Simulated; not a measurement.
**Does HfSiO4 in I4_1/amd form from HfO2 and SiO2?**

Plane-wave DFT with scalar-relativistic PAW potentials, cutoff 420 eV, Γ-centred meshes chosen by cell and gap, Gaussian smearing with energies taken to zero width. Every cell was relaxed (cell and atoms) in a run of its own, within the symmetry of its start. Functional: PBE+D3(BJ).

The ternary relaxed to I4_1/amd, 12 atoms in the computed cell, a = 6.607 Å, c = 5.997 Å; sites (symmetry × multiplicity) Hf -4m2 × 4, Si -4m2 × 4, O .m. × 16.

Total energies hold large constants for each element; a whole number of eV per atom of each element is taken off below, which cancels in a balanced reaction.

```csv
compound,lowest structure computed,structures tried,V (Å³/atom),gap on mesh (eV),"E (eV per formula unit, common shift removed)"
HfSiO4,I4_1/amd,1,10.91,5.40,-20.0964
HfO2,P2_1/c,4,11.63,4.04,-11.3457
SiO2,P3_221,4,12.62,5.83,-8.4873
```

Problem. Balance the reaction and work out its energy at 0 K.

Solution. The balance is HfO2 + SiO2 → HfSiO4. ΔE = -0.263 eV per formula unit, -44 meV/atom, and the volume changes by -10.0 %. The ternary lies below these binaries, so it can form from them; whether it is stable also hangs on other ternaries and on other oxidation states, which this balance leaves out. A lower form of a binary that wasn't tried would raise the value, and a lower form of the ternary would lower it.

Spin-orbit coupling is left out, which matters for the bands of heavy elements.

Run times: 3 timed runs behind this (PBE+D3(BJ) cell relaxation; inputs of 9 to 12 atoms) took 43 s to 2 min of wall time each, on 2 to 8 threads of various Arm Neoverse and Intel Xeon processors. Launch command of the longest: `dft run input.yaml --threads 8 --pin off --max-ram 20480MiB --backend cpu --events-out ev --progress --plain --runs-dir out`. The hosts were shared, and the program was a development build.
